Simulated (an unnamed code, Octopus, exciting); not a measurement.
# YSn3: 3 runs at one level of theory

```
Sn Y
1.0
     4.70033    0.00000    0.00000
     0.00000    4.70033    0.00000
     0.00000    0.00000    4.70033
Sn Y
3 1
Direct
  0.00000 0.50000 0.50000
  0.50000 0.00000 0.50000
  0.50000 0.50000 0.00000
  0.00000 0.00000 0.00000
```

The cell is a database's computed one, not the measured one.

Alike in all runs: task single point; functional PBEsol; k mesh 6 × 6 × 6; occupations fermi-dirac, width 0.05 eV; no spin polarisation; no spin-orbit coupling.

| program and potentials | plane-wave cutoff (eV) | notes | band gap (eV) |
| --- | --- | --- | --- |
| Octopus, pseudodojo_pbesol (PseudoDojo 0.4, PBEsol) | - | - | no gap |
| exciting, all-electron LAPW+lo, shipped species files, valence relativity iora* | - | - | no gap |
| unnamed code, all-electron LAPW, scalar-relativistic | - | - | no gap |

None finds a gap.

Differences between rows come from potentials, basis sets and numerical settings, since the functional is the same but for its coding. Runs on potential files found faulty are left out.

The unnamed code was a development build.
